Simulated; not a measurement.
**ZrAu2: frozen-core PAW against all-electron methods**

```
Zr Au
1.0
    -1.78522    1.78522    4.41547
     1.78522   -1.78522    4.41547
     1.78522    1.78522   -4.41547
Zr Au
1 2
Direct
  0.00000 0.00000 0.00000
  0.66832 0.66832 0.00000
  0.33168 0.33168 0.00000
```

Atom numbers follow the list: Zr1, Au2, Au3.

The cell is the one relaxed in the Materials Project (mp-1018103), not relaxed further here; entries there can be hypothetical.

Spin–orbit coupling is left out, though it moves levels of the heavy atoms by tenths of an eV or more.

Methods: DFT, r2SCAN, PAW with the program's default frozen-core files, scalar-relativistic; DFT, r2SCAN, all-electron LAPW, scalar-relativistic.

For PAW: a Γ-centred 13×13×13 k mesh, Fermi–Dirac smearing of 0.08 eV, cutoff 500 eV, no spin polarisation; the PAW files were made with PBE, and the program remakes their frozen cores for this functional. LAPW targets a basis error of 1 meV/atom. The runs share mesh, smearing and spin set-up. Plane-wave (PAW) pressures include the program's estimate of the Pulay term.

Stress and pressure are positive in compression.

Levels count from the Fermi level.

PAW results:

| quantity | PAW |
| --- | --- |
| pressure (GPa) | -0.19 |
| stress xx (GPa) | 0.08 |
| stress zz (GPa) | -0.75 |
| force on Au2, z (eV/Å) | -0.012 |
| highest filled level at Γ (eV) | -2.160 |
| lowest empty level at Γ (eV) | 0.016 |
| highest filled level at X (eV) | -1.289 |
| lowest empty level at X (eV) | 0.804 |
| highest filled level at N (eV) | -0.070 |
| lowest empty level at N (eV) | 0.971 |

(1) What does full-potential LAPW give for the same quantities?

Answers

(1) 
```json
{"quantity": "pressure (GPa)", "LAPW": "-0.22"}
{"quantity": "stress xx (GPa)", "LAPW": "0.06"}
{"quantity": "stress zz (GPa)", "LAPW": "-0.78"}
{"quantity": "force on Au2, z (eV/Å)", "LAPW": "-0.013"}
{"quantity": "highest filled level at Γ (eV)", "LAPW": "-2.159"}
{"quantity": "lowest empty level at Γ (eV)", "LAPW": "0.016"}
{"quantity": "highest filled level at X (eV)", "LAPW": "-1.291"}
{"quantity": "lowest empty level at X (eV)", "LAPW": "0.805"}
{"quantity": "highest filled level at N (eV)", "LAPW": "-0.071"}
{"quantity": "lowest empty level at N (eV)", "LAPW": "0.972"}
```

Of two timed runs behind this (inputs of 3 atoms), the shorter took 63 s of wall time and the longer 3.8 min, on one thread (processor not recorded). The program was a development build.
